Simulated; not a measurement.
# Generalised stacking fault in TlSbTe2

The calculation used DFT PBE, scalar-relativistic, plane waves, PAW. The runs took a 420 eV cutoff, a Γ-centred 4×8×3 mesh and Gaussian smearing (0.03 eV). Spin–orbit coupling is left out, which can shift energies with elements as heavy as these. No spin polarisation. Energies are free energies at this smearing, counted from the undisturbed cell; pressure is positive in compression.

The starting cell (relaxed at this level; it needn't be the usual structure):

```xyz
12
Lattice="0.0000 2.5972 -7.9505 -4.4984 0.0000 0.0000 -2.2492 11.6872 0.0000" Properties=species:S:1:pos:R:3 pbc="T T T"
Tl   -2.0702   10.7569    0.0000
Tl   -2.0702    2.9654    0.0000
Tl   -4.3194    6.8612    0.0000
Sb   -4.3194    4.2640   -3.9752
Sb   -2.0702    8.1598   -3.9752
Sb   -4.3194   12.0555   -3.9752
Te   -4.3194    1.6669   -2.2552
Te   -2.0702    5.5626   -2.2552
Te   -4.3194    9.4584   -2.2552
Te   -4.3194    6.8612   -5.6953
Te   -2.0702   10.7569   -5.6953
Te   -2.0702    2.9654   -5.6953
```

The cut lies on the cell's a–b face, a (0 1 2) plane (indices in the standard cell, whose axes needn't be the Cartesian ones shown) of area 37.62 Å², between layers 1.77 Å apart. Vector c is tilted by f times 0·a + 1·b (length 4.498 Å) with the atoms' Cartesian places fixed: one unrelaxed fault a cell.

| f | γ (mJ/m²) |
| --- | --- |
| 0.0000 | 0 |
| 0.1000 | 122 |
| 0.2000 | 500 |
| 0.3000 | 1144 |
| 0.4000 | 1878 |
| 0.5000 | 2223 |

Question: Predict the shear traction, the slope of γ along the slip (GPa) at each point.

Answer:
```csv
f,"shear traction, the slope of γ along the slip (GPa)"
0.0000,0.0
0.1000,5.5
0.2000,11.4
0.3000,16.6
0.4000,14.0
0.5000,0.0
```

Cost: 6 runs of about 11 core-minutes in all, on Intel Xeon Platinum 8581C (Emerald Rapids) (shared hosts).